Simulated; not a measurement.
Ge$_{2}$Pt: a faulty run and its cure

Someone meant to compute Ge$_{2}$Pt with PBE, plane waves and PAW and wrote this input.

```yaml
crystal:
  lattice:
    - [5.779, 0.0, 0.0]
    - [0.0, 6.197, 0.0]
    - [0.0, 0.0, 2.914]
  atoms:
    - { symbol: Ge, position: [0.17, 0.625, 0.0] }
    - { symbol: Ge, position: [0.83, 0.375, 0.0] }
    - { symbol: Ge, position: [0.33, 0.125, 0.5] }
    - { symbol: Ge, position: [0.67, 0.875, 0.5] }
    - { symbol: Pt, position: [0.0, 0.0, 0.0] }
    - { symbol: Pt, position: [0.5, 0.5, 0.5] }
basis:
  ecutwfc: 420
kpoints:
  mp_grid: { grid: [6, 6, 12] }
hamiltonian:
  xc: pbe
scf:
  occupations: { method: fixed }
output:
  forces: true
  stress: true
  eigenvalues: true
```

Command:

```bash
dft run input.yaml --threads 1 --pin off --max-ram 2560MiB --backend cpu --events-out ev --progress --plain --runs-dir out
```

The program printed (HF is the Harris–Foulkes energy, dr2 the density residual in eV):

```text
Pseudopotential: Ge, paw, valence charge 14, recommended cutoff 420 eV (normal)
Pseudopotential: Pt, paw, valence charge 18, recommended cutoff 420 eV (normal)
Crystal: 6 atoms, lattice volume = 104.358 Å³
Basis set: ecut = 420 eV, 2031 PW (Γ), exchange–correlation on 80×90×40 points (8 copies of the dense FFT grid, shifted against one another)
Bands: 56, of which v1, the nominal top of the filled ones, is band 46 counted from 1 (45 counted from 0)
Symmetry: 8 space group operations
Space group: Pnnm (ITA 58), of the structure as read, at distance tolerance 4.7e-5 Å
k-points: 112 of 432
Initial density: superposition of atomic densities, corrected by the library's trained network
SCF iter   1: HF=-42227.784851 eV  Δρ=5.70e-3  dr2=1.85e-2
SCF iter   2: HF=-42227.783528 eV  Δρ=2.62e-3  dr2=2.98e-3
SCF iter   3: HF=-42227.783199 eV  Δρ=1.21e-3  dr2=7.38e-4
SCF iter   4: HF=-42227.783205 eV  Δρ=1.85e-4  dr2=2.28e-5
SCF iter   5: HF=-42227.783266 eV  Δρ=6.44e-5  dr2=2.80e-6
SCF iter   6: HF=-42227.783263 eV  Δρ=1.95e-5  dr2=2.53e-7
SCF iter   7: F=-42227.783263 eV  HF=-42227.783263 eV  Δρ=4.27e-6  dr2=1.50e-8
SCF 1 converged in 7 iterations: F = -42227.783263 eV  dr2 = 1.50e-8
SCF converged after 7 iterations
Free energy (F): -42227.783263 eV
E sigma→0 (E₀):  -42227.783263 eV
Fermi energy:    15.080278 eV
--- Forces (eV/Å), atoms counted from 1 ---
  atom   1  Ge    -0.40173969     0.19233011     0.00000000
  atom   2  Ge     0.40173969    -0.19233011     0.00000000
  atom   3  Ge     0.40173969     0.19233011     0.00000000
  atom   4  Ge    -0.40173969    -0.19233011    -0.00000000
  atom   5  Pt    -0.00000000     0.00000000     0.00000000
  atom   6  Pt     0.00000000     0.00000000     0.00000000
--- Stress (GPa, compression-positive) ---
        7.598228       0.000000      -0.000000
        0.000000       5.437531       0.000000
       -0.000000       0.000000       6.265025
  P = ⅓ Tr σ = 6.4336 GPa (64.336 kbar)
```

Task: What is the cause?
A. One k-point for a metal
B. A functional's name that the program doesn't know
C. Lattice vectors converted from bohr twice
D. Fixed occupations on a metal
E. A smearing that washes the moments out

Result: D. Bands cross the Fermi level, so no fixed count of filled bands holds at every k-point. The cure is a smearing.

Mended input, as a difference:

```diff
 scf:
-  occupations: { method: fixed }
+  occupations: { method: gaussian, width: 0.1 }
```

Result of the mended run: no gap, a largest force of 0.350 eV/Å. The faulty run's energy lay 19.0 meV per atom higher. The faulty run also carried warnings: band overlap at count; metallic iterate.

The mended run took 37 s on 1 thread of Intel(R) Xeon(R) Processor @ 2.70GHz, on a shared host, peak memory 0.69 GiB.